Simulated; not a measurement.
YSi:

```
CELL_PARAMETERS angstrom
2.14330 -5.28377 0.00000
2.14330 5.28377 0.00000
0.00000 0.00000 3.83365
ATOMIC_POSITIONS crystal
Y 0.85937 0.14063 0.25000
Y 0.14063 0.85937 0.75000
Si 0.57552 0.42448 0.25000
Si 0.42448 0.57552 0.75000
```

The cell is a database's computed one.

| Property | Result |
| --- | --- |
| Program | unnamed code |
| Task | relaxation of cell and atoms |
| Functional | PBEsol |
| Dispersion | D3(BJ)-ATM |
| Potentials or basis | built-in PAW |
| Cutoff | 420 eV (not typed: the program's choice for these potentials) |
| k mesh | 7 × 7 × 7 |
| Occupations | fermi-dirac, width 0.05 eV |
| Spin | no spin polarisation |

At the start: volume 21.71 Å³/atom.

Problem. How do energy, volume and symmetry change on relaxing?

Solution. It ends after 5 steps and the volume is 20.46 Å³/atom (-5.8 %); space group Cmcm (No. 63, to 0.05 Å).

The path:
```csv
step,energy change (eV),largest force (eV/Å),volume (Å³)
1,0.0000,0.0615,86.83
2,-0.0880,0.0459,82.41
3,-0.0898,0.0210,81.84
4,-0.0899,0.0040,81.82
5,-0.0896,0.0040,81.82
```

Final structure:
```cif
data_structure
_symmetry_space_group_name_H-M 'P 1'
_symmetry_Int_Tables_number 1
_cell_length_a 5.5849
_cell_length_b 5.5849
_cell_length_c 3.7744
_cell_angle_alpha 90.000
_cell_angle_beta 90.000
_cell_angle_gamma 135.970
_cell_volume 81.82
loop_
_atom_site_label
_atom_site_type_symbol
_atom_site_fract_x
_atom_site_fract_y
_atom_site_fract_z
_atom_site_occupancy
Y1 Y 0.85920 0.14080 0.25000 1
Y2 Y 0.14080 0.85920 0.75000 1
Si1 Si 0.57606 0.42394 0.25000 1
Si2 Si 0.42394 0.57606 0.75000 1
```

Caveat: the plane-wave basis is chosen anew once the cell has moved, so the energies of steps on either side of that aren't comparable; pairwise dispersion overbinds metals, which lowers pressure and volume; the PAW data sets come from PBE, with cores solved anew for the run's functional, which leaves a small shift of forces and pressure.

The run behind this (4 atoms in its input) took 24 s of wall time on 2 threads of Arm Neoverse V1, with a peak memory of 0.43 GiB. Launch command: `dft run input.yaml --threads 2 --pin off --max-ram 5632MiB --backend cpu --events-out ev --progress --plain --runs-dir out`. The host was shared, and the program was a development build.
